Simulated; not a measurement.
MnRh: single point with PBEsol

MnRh:

```
CELL_PARAMETERS angstrom
3.04400 0.00000 0.00000
0.00000 3.04400 0.00000
0.00000 0.00000 3.04400
ATOMIC_POSITIONS crystal
Rh 0.50000 0.50000 0.50000
Mn 0.00000 0.00000 0.00000
```

```json
{
 "Program": "unnamed code",
 "Task": "single point",
 "Functional": "PBEsol",
 "Potentials or basis": "built-in PAW",
 "Cutoff": "420 eV (not typed: the program's choice for these potentials)",
 "k mesh": "7 × 7 × 7",
 "Occupations": "fermi-dirac, width 0.05 eV",
 "Spin": "collinear spin, ferromagnetic start",
 "Starting moments": "[0.1434782609, 0.9565217391] μB",
 "Fixed moment": "1.1 μB"
}
```

```json
{
 "Pressure": "-23.4 GPa",
 "Net moment": "1.10 μB per cell",
 "Absolute moment": "1.82 μB per cell",
 "Site moments": "Rh -0.31; Mn +1.42 μB"
}
```

Run time: 1.7 s on 2 threads of Arm Neoverse V2, on a shared host, peak memory 0.29 GiB.

Caveat: the total moment is fixed, so each spin has its own Fermi level; the PAW data sets come from PBE, with cores solved anew for the run's functional, which leaves a small shift of forces and pressure; the starting moments weren't kept; the thresholds are loose for stress.
